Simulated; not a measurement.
Runs of the program on Si. It takes space group Fd-3m (No. 227, cubic). Conventional cell: a = 5.444 Å, b = 5.444 Å, c = 5.444 Å, α = 90.00°, β = 90.00°, γ = 90.00°. Around Si (site symmetry -43m) lie 4 Si at 2.36 Å.

```tsv
task	level	k mesh	cutoff (eV)	smearing	points for each segment of the path	atoms under strain	gap on the mesh (eV)	pressure (GPa)	V0 of scaled cells (Å³/atom)	B0 (GPa)
band structure	PBE	8 × 8 × 8	420	fermi-dirac 0.05 eV	14	-	0.63	1.3	-	-
single point	PBE	8 × 8 × 8	300	fermi-dirac 0.05 eV	-	-	0.63	1.4	-	-
elastic constants	PBEsol	7 × 7 × 7	420	fixed	-	clamped	0.47	-0.5	-	-
equation of state	r2SCAN+D3(BJ)	8 × 8 × 8	500	fermi-dirac 0.05 eV	-	-	-	-	19.95	(a)
equation of state	BLYP	8 × 8 × 8	420	fermi-dirac 0.05 eV	-	-	-	-	(b)	79
```

Alike in all rows: potentials or basis built-in PAW; no spin polarisation; cell as given.

**Question.** Estimate the missing entries.

**Answer.** (a) 98; (b) 21.17.

Caveats: the cutoff lies under the one recommended for these potentials (some runs); odd divisions of the mesh miss points on the zone boundary, where band edges often lie, so the gap on the mesh can be too wide (some runs); the PAW data sets come from PBE, with cores solved anew for the run's functional, which leaves a small shift of forces and pressure (some runs); the PAW data sets were made with another functional, which shifts forces and pressure a little (some runs); the potentials were made for another functional, which shifts forces and pressure (some runs).

A k mesh can miss the band edges.

Wall times with 2 atoms in the input: PBE single point, 0.19 s; PBE band structure, 0.54 s; PBEsol elastic-constant run, 1.1 s; BLYP equation of state, 1.6 s; r2SCAN+D3(BJ) equation of state, 3.5 s. They ran on 2 threads of AMD EPYC 9B45 (Zen 5). This isn't a like-for-like benchmark. The hosts were shared, and the program was a development build.
